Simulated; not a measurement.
Level of theory: DFT PBE, scalar-relativistic, plane waves, PAW. All cells share a 420 eV cutoff and Γ-centred k meshes spaced at most about 0.3 Å⁻¹ (2π included). No spin polarisation.

All energies are static (0 K, no zero-point motion).

Two forms of Lu2SiO5 were relaxed alike.

A.

Space group C2/c (No. 15). a = 14.343 Å, b = 6.723 Å, c = 10.377 Å, α = 90.00°, β = 121.97°, γ = 90.00°
| atom | site | symmetry | x | y | z |
| --- | --- | --- | --- | --- | --- |
| Lu | 8f | 1 | 0.1420 | 0.3831 | 0.3396 |
| Lu | 8f | 1 | 0.0388 | 0.2564 | 0.9721 |
| Si | 8f | 1 | 0.3178 | 0.5920 | 0.6942 |
| O | 8f | 1 | 0.0161 | 0.4058 | 0.3954 |
| O | 8f | 1 | 0.7975 | 0.9230 | 0.5682 |
| O | 8f | 1 | 0.2019 | 0.6509 | 0.6792 |
| O | 8f | 1 | 0.9112 | 0.9847 | 0.3653 |
| O | 8f | 1 | 0.8770 | 0.7137 | 0.1680 |

B.

Space group Cmc2_1 (No. 36). a = 14.822 Å, b = 5.279 Å, c = 5.363 Å, α = 90.00°, β = 90.00°, γ = 90.00°
```json
{"atom": "Lu", "site": "8b", "symmetry": "1", "x": "0.1775", "y": "0.7052", "z": "0.0795"}
{"atom": "Si", "site": "4a", "symmetry": "m..", "x": "0.0000", "y": "0.1937", "z": "0.9277"}
{"atom": "O", "site": "4a", "symmetry": "m..", "x": "0.0000", "y": "0.9589", "z": "0.1431"}
{"atom": "O", "site": "8b", "symmetry": "1", "x": "0.0909", "y": "0.3613", "z": "0.9349"}
{"atom": "O", "site": "8b", "symmetry": "1", "x": "0.2309", "y": "0.9916", "z": "0.8201"}
```

Question: Which is lower in energy, and by how much?

Answer: A is lower, by 120 meV/atom. A has space group C2/c (No. 15), 13.3 Å³/atom and a gap of 4.41 eV on its mesh; B has space group Cmc2_1 (No. 36), 13.1 Å³/atom and a gap of 3.61 eV. Counting O atoms around Lu and Si (those within 1.25 times the shortest such distance or 1.15 times the sum of covalent radii, 1.27 where that leaves under three; a plus sign parts nearer from farther groups; a slash parts the counts of unlike sites), A has Lu 6/6+1, Si 4 and B has Lu 6, Si 4. In A, Lu on its first site has 6 O at 2.17–2.29 Å; Si is surrounded by 4 O at 1.63–1.66 Å, 2 Lu at 3.15–3.30 Å and 1 O at 3.31 Å; O on its first site is surrounded by 4 Lu at 2.16–2.37 Å; 5 more sites not described. In B, Lu is surrounded by 6 O at 2.14–2.35 Å, 1 O at 2.97 Å and 1 Si at 3.27 Å; Si has 4 O at 1.61–1.73 Å and 2 Lu at 3.27 Å; O on a site of symmetry m is surrounded by 2 Si at 1.69–1.73 Å; 2 more sites not described. Origin: A, reached from a Materials Project cell; B, invented.

Kohn–Sham gaps at this level usually fall short of measured ones. Cells relaxed within their symmetry can be saddle points.
